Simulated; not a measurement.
CrIn$_{13}$Se$_{14}$: course of a relaxation

Level of theory: DFT PBE+D3(BJ), scalar-relativistic, plane waves, PAW. (420 eV cutoff, 2×2×2 k-mesh, shifted by half a step, Gaussian smearing of 0.02 eV, collinear spin)

What was changed: Cr on a In site (Wyckoff letter a), charge +0, atoms relaxed at the host's cell.

In a supercell of 28 atoms the defect feels its periodic images.

Command:

```bash
dft run input.yaml --threads 4 --pin off --max-ram 10240MiB --backend cpu --events-out ev --progress --plain --runs-dir out
```

Input:

```yaml
crystal:
  lattice:
    - [-6.0545916786, 1.1652067118, 8.3033250753]
    - [2.0181972262, -5.8260335591, 8.3033250753]
    - [4.0363944524, 4.6608268473, 8.3033250753]
  atoms:
    - { symbol: Cr, position: [-0.0015024733, -0.0016736029, -0.0054822606], spin: 3.0 }
    - { symbol: In, position: [0.2857617907, 0.5714760764, 0.1429046478] }
    - { symbol: In, position: [0.5714760764, 0.1429046478, 0.2857617907] }
    - { symbol: In, position: [0.8571903621, 0.7143332192, 0.4286189335] }
    - { symbol: In, position: [0.1429046478, 0.2857617907, 0.5714760764] }
    - { symbol: In, position: [0.4286189335, 0.8571903621, 0.7143332192] }
    - { symbol: In, position: [0.7143332192, 0.4286189335, 0.8571903621] }
    - { symbol: In, position: [0.1152783205, 0.1078350022, 0.1177325713] }
    - { symbol: In, position: [0.3978909748, 0.6836052605, 0.2550338319] }
    - { symbol: In, position: [0.6836052605, 0.2550338319, 0.3978909748] }
    - { symbol: In, position: [0.9693195462, 0.8264624033, 0.5407481176] }
    - { symbol: In, position: [0.2550338319, 0.3978909748, 0.6836052605] }
    - { symbol: In, position: [0.5407481176, 0.9693195462, 0.8264624033] }
    - { symbol: In, position: [0.8264624033, 0.5407481176, 0.9693195462] }
    - { symbol: Se, position: [0.6151385375, 0.6151385375, 0.6151385375] }
    - { symbol: Se, position: [0.8982014802, 0.1882019555, 0.7536007555] }
    - { symbol: Se, position: [0.1842268402, 0.7647551791, 0.9006279445] }
    - { symbol: Se, position: [0.4722813946, 0.3294242518, 0.043709966] }
    - { symbol: Se, position: [0.764702672, 0.8992139748, 0.1872099603] }
    - { symbol: Se, position: [0.043709966, 0.4722813946, 0.3294242518] }
    - { symbol: Se, position: [0.3294242518, 0.043709966, 0.4722813946] }
    - { symbol: Se, position: [0.8303372686, 0.8303372686, 0.8303372686] }
    - { symbol: Se, position: [0.1160515543, 0.40176584, 0.9731944114] }
    - { symbol: Se, position: [0.40176584, 0.9731944114, 0.1160515543] }
    - { symbol: Se, position: [0.6874801257, 0.5446229828, 0.2589086971] }
    - { symbol: Se, position: [0.9731944114, 0.1160515543, 0.40176584] }
    - { symbol: Se, position: [0.2589086971, 0.6874801257, 0.5446229828] }
    - { symbol: Se, position: [0.5446229828, 0.2589086971, 0.6874801257] }
  host:
    lattice:
      - [2.0181972262, 1.1652067118, 8.3033250753]
      - [-2.0181972262, 1.1652067118, 8.3033250753]
      - [0.0, -2.3304134236, 8.3033250753]
    atoms:
      - { symbol: In, position: [4.75049e-05, 4.75049e-05, 4.75049e-05] }
      - { symbol: In, position: [0.112176689, 0.112176689, 0.112176689] }
      - { symbol: Se, position: [0.6151385375, 0.6151385375, 0.6151385375] }
      - { symbol: Se, position: [0.8303372686, 0.8303372686, 0.8303372686] }
basis:
  ecutwfc: 420
  xc_grid: 2
kpoints:
  mp_grid: { grid: [2, 2, 2], shift: [0.5, 0.5, 0.5] }
hamiltonian:
  xc: pbe
  dispersion: d3bj
scf:
  occupations: { method: gaussian, width: 0.02 }
output:
  forces: true
  stress: false
  eigenvalues: true
  populations: true
  charged_corrections: { defect_position: [4.75e-05, 4.75e-05, 4.75e-05] }
  write_density: true
  write_potential: true
  elf: true
  volumetric_format: npy
magnetization:
  spin_polarized: true
relax:
  adjacent_minimum: "off"
  f_tol: 0.025
  max_steps: 45
```

F is the free energy.

Steps:

| step | F − F(1) (eV) | largest force component (eV/Å) |
| --- | --- | --- |
| 1 | 0.0000 | 0.958 |
| 2 | -0.3761 | 0.337 |
| 3 | -0.4647 | 0.146 |
| 4 | -0.4909 | 0.177 |
| 5 | -0.5120 | 0.071 |
| 6 | -0.5162 | 0.018 |
| 7 | -0.5162 | 0.018 |

Relaxed structure:

```
CELL_PARAMETERS angstrom
-6.05459 1.16521 8.30333
2.01820 -5.82603 8.30333
4.03639 4.66083 8.30333
ATOMIC_POSITIONS crystal
Cr 0.97496 0.99598 0.97584
In 0.28597 0.56894 0.15099
In 0.57595 0.14504 0.28382
In 0.86121 0.70529 0.44056
In 0.15633 0.28804 0.56507
In 0.42739 0.86201 0.71440
In 0.71258 0.43406 0.86158
In 0.09261 0.09518 0.09133
In 0.39908 0.68430 0.25935
In 0.68563 0.25688 0.39915
In 0.97119 0.82692 0.54507
In 0.26022 0.40007 0.68532
In 0.54178 0.97066 0.82785
In 0.82928 0.54393 0.97146
Se 0.61133 0.61537 0.61985
Se 0.90879 0.19653 0.75193
Se 0.17887 0.77064 0.91488
Se 0.47306 0.32997 0.04333
Se 0.77563 0.89710 0.19091
Se 0.04410 0.46950 0.33101
Se 0.33383 0.04280 0.46846
Se 0.83101 0.83440 0.83376
Se 0.11493 0.38492 0.97811
Se 0.38217 0.97783 0.11340
Se 0.68905 0.54743 0.26146
Se 0.97901 0.11182 0.38276
Se 0.26102 0.68994 0.54940
Se 0.55018 0.25907 0.68893
```

The run converged. The run took 9.6 min on 4 threads of AMD EPYC 7B13 (Zen 3), with other jobs on the host, peak memory 4.3 GiB.